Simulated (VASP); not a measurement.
**ZnPt: band structure with RPBE**

The system is ZnPt.

```
Pt Zn
1.0
     2.86400    0.00000    0.00000
     0.00000    2.86400    0.00000
     0.00000    0.00000    3.51000
Pt Zn
1 1
Direct
  0.00000 0.00000 0.00000
  0.50000 0.50000 0.50000
```

```yaml
Program: VASP 6.6.1
Task: band structure
Functional: RPBE
Potentials_or_basis: VASP PAW PBE potentials, release 64 (Pt, Zn)
Cutoff: 520 eV
k_mesh: 9 × 9 × 8
Occupations: fermi-dirac, width 0.05 eV
Spin: no spin polarisation
Further_INCAR_settings: ALGO = Fast; EDIFF = 1e-07
```

| Item | Value |
| --- | --- |
| Pressure | 7.1 GPa |
| Band gap along the path | none (metal or under the smearing width) |

Stress tensor (GPa, compression positive):
```
7.38 0.00 0.00
0.00 7.38 0.00
0.00 0.00 6.49
```

Levels at the corners of the path, in eV from the Fermi level:
| point | band 7 | band 8 | band 9 | band 10 | band 11 | band 12 | band 13 | band 14 | band 15 |
| --- | --- | --- | --- | --- | --- | --- | --- | --- | --- |
| Γ | -4.58 | -4.00 | -1.54 | -1.54 | -0.98 | 2.46 | 8.41 | 8.41 | 8.90 |
| X | -4.27 | -4.26 | -4.12 | -2.66 | -1.64 | 1.14 | 9.10 | 9.70 | 11.45 |
| X | -4.27 | -4.26 | -4.12 | -2.66 | -1.64 | 1.14 | 9.10 | 9.70 | 11.45 |
| M | -2.63 | -2.59 | -2.59 | -0.39 | -0.39 | 0.16 | 5.06 | 5.62 | 9.16 |
| M | -2.63 | -2.59 | -2.59 | -0.39 | -0.39 | 0.16 | 5.06 | 5.62 | 9.16 |
| Γ | -4.58 | -4.00 | -1.54 | -1.54 | -0.98 | 2.46 | 8.41 | 8.41 | 8.90 |
| Γ | -4.58 | -4.00 | -1.54 | -1.54 | -0.98 | 2.46 | 8.41 | 8.41 | 8.90 |
| Z | -5.90 | -4.91 | -2.43 | -2.43 | -1.94 | -1.04 | 12.30 | 13.76 | 13.77 |
| Z | -5.90 | -4.91 | -2.43 | -2.43 | -1.94 | -1.04 | 12.30 | 13.76 | 13.77 |
| R | -4.20 | -2.12 | -1.87 | -1.62 | -1.29 | -1.24 | 3.08 | 4.21 | 13.63 |
| R | -4.20 | -2.12 | -1.87 | -1.62 | -1.29 | -1.24 | 3.08 | 4.21 | 13.63 |
| A | -5.09 | -5.09 | -1.32 | 0.17 | 2.82 | 5.12 | 5.12 | 5.47 | 7.00 |
| A | -5.09 | -5.09 | -1.32 | 0.17 | 2.82 | 5.12 | 5.12 | 5.47 | 7.00 |
| Z | -5.90 | -4.91 | -2.43 | -2.43 | -1.94 | -1.04 | 12.30 | 13.76 | 13.76 |
| X | -4.27 | -4.26 | -4.12 | -2.66 | -1.64 | 1.14 | 9.10 | 9.70 | 11.45 |
| R | -4.20 | -2.12 | -1.87 | -1.62 | -1.29 | -1.24 | 3.08 | 4.21 | 13.63 |
| M | -2.63 | -2.59 | -2.59 | -0.39 | -0.39 | 0.16 | 5.06 | 5.62 | 9.16 |
| A | -5.09 | -5.09 | -1.32 | 0.17 | 2.82 | 5.12 | 5.12 | 5.47 | 7.00 |

Wall time 2.1 min on 1 thread of AMD EPYC 7571, with other jobs on the host, peak memory 0.15 GiB.

Caveat: the PAW data sets were made with another functional, which shifts forces and pressure a little; spin-orbit coupling is left out, which moves the levels of the heavy elements.
